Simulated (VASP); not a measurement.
# CrBr2 (C2/m) in VASP: settings compared, part 2 of 2

VASP 6.6.1.

### 4 Relaxation of cell and atoms, PBEsol+rVV10, collinear spin, ferromagnetic start

Contents of INCAR:

```
  PREC = Accurate
  ENCUT = 600
  EDIFF = 1E-6
  ISMEAR = -1
  SIGMA = 0.05
  LREAL = False
  LASPH = True
  NELM = 100
  ALGO = Normal
  ISIF = 3
  LWAVE = False
  LCHARG = False
  ISPIN = 2
  MAGMOM = 0 0 3
  LORBIT = 11
  LMAXMIX = 4
  GGA = PS
  LUSE_VDW = True
  IVDW_NL = 2
  BPARAM = 20.0
  CPARAM = 0.0093
  IBRION = 2
  NSW = 40
  EDIFFG = -0.01
```

Contents of KPOINTS:

```
Automatic mesh
0
Gamma
  6 6 3
```

Contents of POSCAR:

```
CrBr2
1.0
    3.7446690000     -1.8310550000      0.0000000000
    3.7446690000      1.8310550000      0.0000000000
   -0.7268470000      0.0000000000      6.4659460000
Br Cr
2 1
Direct
    0.3542260000      0.3542260000      0.7667720000
    0.6457740000      0.6457740000      0.2332280000
    0.0000000000      0.0000000000      0.0000000000
```

Started as:

```console
$ cat potpaw_PBE.64/Br/POTCAR potpaw_PBE.64/Cr_pv/POTCAR > POTCAR
$ mpirun -np 1 vasp_std > vasp.out
```

Results (log left out):

* Free energy: -15.2332 eV
* Relaxed volume: 25.82 Å³/atom
* Relaxed cell: a = 3.929 Å, b = 3.929 Å, c = 6.185 Å, α = 94.21°, β = 94.21°, γ = 54.49°
* Space group after relaxing (to 0.05 Å): C2/m (No. 12)
* Energy gained by relaxing: 24.6 meV/atom
* Ionic steps: 24
* Pressure after relaxing: 0.0 GPa
* Largest force after relaxing: 0.006 eV/Å
* Band gap on the k mesh: 0.21 eV, indirect (least direct gap 0.37 eV)
* Net moment: 4.00 μB per cell
* Site moments: Br -0.01; Cr +3.65 μB
* Valence electrons inside the program's atomic spheres: Br 4.86; Cr 10.54

Forces in eV/Å, atoms in the order of the input:
```
Br  -0.005  0.000 -0.002
Br   0.005  0.000  0.002
Cr   0.000  0.000  0.000
```

The path:
| step | energy change (eV) | largest force (eV/Å) | pressure (GPa) | volume (Å³) |
| --- | --- | --- | --- | --- |
| 1 | 0.0000 | 0.3678 | -2.65 | 88.67 |
| 2 | -0.0366 | 0.3714 | 0.99 | 82.54 |
| 3 | -0.0455 | 0.1367 | -0.24 | 84.32 |
| 4 | -0.0527 | 0.1119 | -0.21 | 83.45 |
| 5 | -0.0642 | 0.0636 | -0.07 | 81.53 |
| 6 | -0.0641 | 0.0688 | 0.50 | 77.68 |
| 7 | -0.0684 | 0.0409 | 0.13 | 79.68 |
| 8 | -0.0702 | 0.0305 | -0.32 | 79.84 |
| 9 | -0.0702 | 0.0290 | -0.31 | 79.84 |
| 10 | -0.0714 | 0.0462 | -0.04 | 79.17 |
| 11 | -0.0714 | 0.0495 | -0.03 | 79.14 |
| 12 | -0.0714 | 0.0557 | 0.01 | 79.07 |
| 13 | -0.0714 | 0.0514 | -0.03 | 79.12 |
| 14 | -0.0718 | 0.0475 | -0.01 | 78.94 |
| 15 | -0.0726 | 0.0357 | 0.03 | 78.41 |
| 16 | -0.0730 | 0.0175 | 0.13 | 77.36 |
| 17 | -0.0732 | 0.0263 | -0.03 | 77.38 |
| 18 | -0.0732 | 0.0249 | -0.02 | 77.38 |
| 19 | -0.0732 | 0.0218 | 0.00 | 77.38 |
| 20 | -0.0734 | 0.0153 | 0.01 | 77.39 |
| 21 | -0.0736 | 0.0197 | 0.05 | 77.40 |
| 22 | -0.0737 | 0.0077 | -0.07 | 77.55 |
| 23 | -0.0737 | 0.0076 | -0.06 | 77.53 |
| 24 | -0.0738 | 0.0056 | 0.00 | 77.46 |

Final structure:
```
Br Cr
1.0
     3.49282   -1.79870    0.04779
     3.49282    1.79870    0.04779
    -0.59516    0.00000    6.15651
Br Cr
2 1
Direct
  0.34983 0.34983 0.75914
  0.65017 0.65017 0.24086
  0.00000 0.00000 0.00000
```

Levels at points of the mesh, in eV from the valence-band top:
Spin up:
```
           k point  band 11  band 12  band 13  band 14  band 15  band 16  band 17  band 18  band 19
(0.00, 0.00, 0.00)    -2.57    -1.88    -1.45    -1.26    -0.21     0.70     2.34     3.38     5.90
(0.50, 0.00, 0.00)    -3.76    -1.63    -1.34    -1.09    -0.02     0.69     3.83     3.89     5.61
(0.50, 0.50, 0.00)    -3.48    -1.91    -1.13    -0.95    -0.10     0.80     4.55     4.80     5.90
```
Spin down:
| k point | band 9 | band 10 | band 11 | band 12 | band 13 | band 14 |
| --- | --- | --- | --- | --- | --- | --- |
| (0.00, 0.00, 0.00) | -2.66 | -2.62 | -2.52 | 1.24 | 1.76 | 1.83 |
| (0.50, 0.00, 0.00) | -3.79 | -3.61 | -3.58 | 1.17 | 2.23 | 2.26 |
| (0.50, 0.50, 0.00) | -4.03 | -3.73 | -3.40 | 0.92 | 2.31 | 2.56 |

Caveat: the PAW data sets were made with another functional, which shifts forces and pressure a little; an odd mesh through Γ misses points on the zone boundary, where band edges often lie.

### 5 Relaxation of cell and atoms, RPBE+D3, collinear spin, ferromagnetic start

Contents of INCAR:

```
PREC     = Accurate       # precision mode
ENCUT    = 600            # plane-wave cutoff, eV
EDIFF    = 1E-7           # SCF threshold, eV
ISMEAR   = -1             # smearing method
SIGMA    = 0.05           # smearing width, eV
LREAL    = F              # projectors in reciprocal space
LASPH    = T              # aspherical terms in the spheres
NELM     = 150            # most SCF steps
ALGO     = Fast           # electronic algorithm
ISIF     = 3              # what is computed and relaxed
LWAVE    = F              # write WAVECAR
LCHARG   = F              # write CHGCAR
ISPIN    = 2              # spin polarisation
MAGMOM   = 0 0 3          # initial moments
LORBIT   = 11             # projections on sites
LMAXMIX  = 4              # l up to which the mixer works
GGA      = RP             # functional
IVDW     = 11             # dispersion correction
IBRION   = 2              # ionic algorithm
NSW      = 40             # ionic steps
EDIFFG   = -0.01          # ionic threshold
```

KPOINTS is that of step 4.

POSCAR is that of step 4.

Potentials or basis: VASP PAW PBE potentials, release 64 (Br, Cr_pv).

Started as:

```console
$ cat potpaw_PBE.64/Br/POTCAR potpaw_PBE.64/Cr_pv/POTCAR > POTCAR
$ mpirun -np 1 vasp_std > vasp.out
```

OUTCAR:

```text
PREC = Accurate
   ENCUT = 600
   EDIFF = 1E-7
   ISMEAR = -1
   LREAL = F
   LASPH = T
   NELM = 150
   ISIF = 3
   ISPIN = 2
   LORBIT = 11
   GGA = RP
   IVDW = 11
   IBRION = 2
   NSW = 40
   EDIFFG = -0.01
 IVDW          = 11

 ion  position               nearest neighbor table
   1  0.354  0.354  0.767-   3 2.55   3 2.55
   2  0.646  0.646  0.233-   3 2.55   3 2.55
   3  0.000  0.000  0.000-   2 2.55   2 2.55   1 2.55   1 2.55

  LATTYP: Found a base centered monoclinic cell.
 ALAT       =     7.4893380000
 B/A-ratio  =     0.4889764623
 C/A-ratio  =     0.8687911734
 COS(beta)  =    -0.1117079729

  Lattice vectors:

 A1 = (   3.7446690000,  -1.8310550000,   0.0000000000)
 A2 = (   3.7446690000,   1.8310550000,   0.0000000000)
 A3 = (  -0.7268470000,   0.0000000000,   6.4659460000)

[... 411 lines left out ...]
 E-fermi :   3.0336     XC(G=0):  -8.3471

 val. band max:        2.8069320981   @ k =   0.5000   0.5000   0.3333
 cond. band min:       3.3054093090   @ k =  -0.3333   0.3333   0.0000
 fundamental gap:      0.4984772108
 Fermi energy:         3.0336369326

 spin component 1

 k-point     1 :       0.0000    0.0000    0.0000
  band No.  band energies     occupation
      1     -41.5018      1.00000
      2     -41.4980      1.00000
      3     -41.1528      1.00000
      4     -13.1785      1.00000
      5     -12.5680      1.00000
      6      -2.9201      1.00000
[... 517 lines left out ...]
     18       7.9584      0.00000
     19       9.0284      0.00000

 [... further k-points ...]

 spin component 2

 k-point     1 :       0.0000    0.0000    0.0000
  band No.  band energies     occupation
      1     -37.9850      1.00000
      2     -37.9817      1.00000
      3     -36.9960      1.00000
      4     -13.1598      1.00000
      5     -12.5884      1.00000
      6      -2.5861      1.00000
[... 553 lines left out ...]
  FREE ENERGIE OF THE ION-ELECTRON SYSTEM (eV)
  ---------------------------------------------------
  free  energy   TOTEN  =       -15.1369486669 eV

  energy  without entropy=      -15.1365196135  energy(sigma->0) =      -15.13673414

 reached required accuracy - stopping structural energy minimisation

 total charge

# of ion       s       p       d       tot
------------------------------------------
    1        1.614   3.269   0.021   4.904
    2        1.614   3.269   0.021   4.904
    3        0.215   6.146   4.108  10.470
--------------------------------------------------
tot          3.444  12.685   4.150  20.278

 magnetization (x)

# of ion       s       p       d       tot
------------------------------------------
    1        0.000  -0.035   0.009  -0.026
    2        0.000  -0.035   0.009  -0.026
    3        0.065   0.027   3.614   3.706
--------------------------------------------------
tot          0.066  -0.043   3.632   3.655
```

OSZICAR:

```text
N       E                     dE             d eps       ncg     rms          rms(c)
DAV:   1     0.204743535446E+03    0.20474E+03   -0.13918E+04  2936   0.134E+03
[... 224 lines left out ...]
RMM:   2    -0.139549557038E+02    0.40139E-03   -0.12570E-03  2588   0.328E-01    0.133E-01
RMM:   3    -0.139549455765E+02    0.10127E-04   -0.17620E-04  2584   0.967E-02    0.454E-02
RMM:   4    -0.139549285671E+02    0.17009E-04   -0.60180E-05  2590   0.489E-02    0.267E-02
RMM:   5    -0.139549272453E+02    0.13218E-05   -0.13271E-05  2706   0.239E-02    0.195E-02
RMM:   6    -0.139549276711E+02   -0.42579E-06   -0.42287E-06  2679   0.144E-02    0.123E-02
RMM:   7    -0.139549279630E+02   -0.29185E-06   -0.18372E-06  2659   0.117E-02    0.409E-03
RMM:   8    -0.139549280114E+02   -0.48459E-07   -0.85100E-07  2425   0.610E-03
  18 F= -.15136949E+02 E0= -.15136734E+02  d E =-.934664E-04  mag=     4.0000
```

Results:

- Free energy: -15.1369 eV
- Relaxed volume: 27.73 Å³/atom
- Relaxed cell: a = 4.006 Å, b = 4.006 Å, c = 6.411 Å, α = 95.55°, β = 95.55°, γ = 54.45°
- Space group after relaxing (to 0.05 Å): C2/m (No. 12)
- Energy gained by relaxing: 7.6 meV/atom
- Ionic steps: 18
- Pressure after relaxing: 0.0 GPa
- Largest force after relaxing: 0.010 eV/Å
- Band gap on the k mesh: 0.50 eV, indirect (least direct gap 0.63 eV)
- Net moment: 4.00 μB per cell
- Site moments: Br -0.03; Cr +3.71 μB
- Valence electrons inside the program's atomic spheres: Br 4.90; Cr 10.47
- Dispersion energy per atom: -0.394 eV

Forces on the atoms (eV/Å):
```
Br   0.009  0.000  0.001
Br  -0.009  0.000 -0.001
Cr   0.000  0.000  0.000
```

Step by step:
```
step  energy change (eV)  largest force (eV/Å)  pressure (GPa)  volume (Å³)
   1              0.0000                0.1376           -0.21        88.67
   2             -0.0052                0.0938           -0.31        88.18
   3             -0.0133                0.0774           -0.60        86.69
   4             -0.0168                0.0564           -0.24        85.57
   5             -0.0180                0.0813            0.15        84.44
   6             -0.0190                0.0737            0.13        84.27
   7             -0.0206                0.0513            0.05        83.77
   8             -0.0206                0.0452            0.03        83.63
   9             -0.0213                0.0340            0.01        83.63
  10             -0.0222                0.0073           -0.02        83.62
  11             -0.0223                0.0089            0.00        83.53
  12             -0.0224                0.0176            0.03        83.41
  13             -0.0224                0.0378            0.11        83.16
  14             -0.0225                0.0243            0.06        83.32
  15             -0.0225                0.0188            0.03        83.33
  16             -0.0226                0.0074           -0.05        83.34
  17             -0.0227                0.0083           -0.04        83.28
  18             -0.0227                0.0095           -0.02        83.20
```

Final structure:
```xyz
3
Lattice="3.5618 -1.8325 -0.0004 3.5618 1.8325 -0.0004 -0.6961 0.0000 6.3736" Properties=species:S:1:pos:R:3 pbc="T T T"
Br    2.0098    0.0000    4.8136
Br    4.4177    0.0000    1.5592
Cr    7.1236    0.0000   -0.0007
```

Caveat: the PAW data sets were made with another functional, which shifts forces and pressure a little; an odd mesh through Γ misses points on the zone boundary, where band edges often lie.

### 6 The runs side by side

```tsv
task	level	cell	k mesh	cutoff (eV)	smearing	gap on the mesh (eV)	pressure (GPa)	moment (μB)	relaxed volume (Å³/atom)	largest force (eV/Å)
single point	PBE	as given	8 × 8 × 4	520	gaussian 0.028 eV	0.49	-0.2	4.00	-	0.13
relaxation of cell and atoms	PBEsol+D4	relaxed	6 × 6 × 3	600	fermi-dirac 0.05 eV	0.10	-0.1	4.00	24.70	0.01
relaxation of cell and atoms	PBEsol+rVV10	relaxed	6 × 6 × 3	600	fermi-dirac 0.05 eV	0.21	0.0	4.00	25.82	0.01
relaxation of cell and atoms	RPBE+D3	relaxed	6 × 6 × 3	600	fermi-dirac 0.05 eV	0.50	0.0	4.00	27.73	0.01
```

Alike in all rows: potentials or basis VASP PAW PBE potentials, release 64 (Br, Cr_pv); spin collinear, ferromagnetic start.

Caveats: the PAW data sets were made with another functional, which shifts forces and pressure a little (some runs); an odd mesh through Γ misses points on the zone boundary, where band edges often lie (some runs); this functional lacks dispersion, which binds the layers, so the pressure and a relaxed spacing across them are unreliable (some runs); the volume moved by over 15 % at a fixed basis, so the end points are rough (some runs).

Total energies depend on the potentials used, so only differences within one code and one set of settings carry meaning.
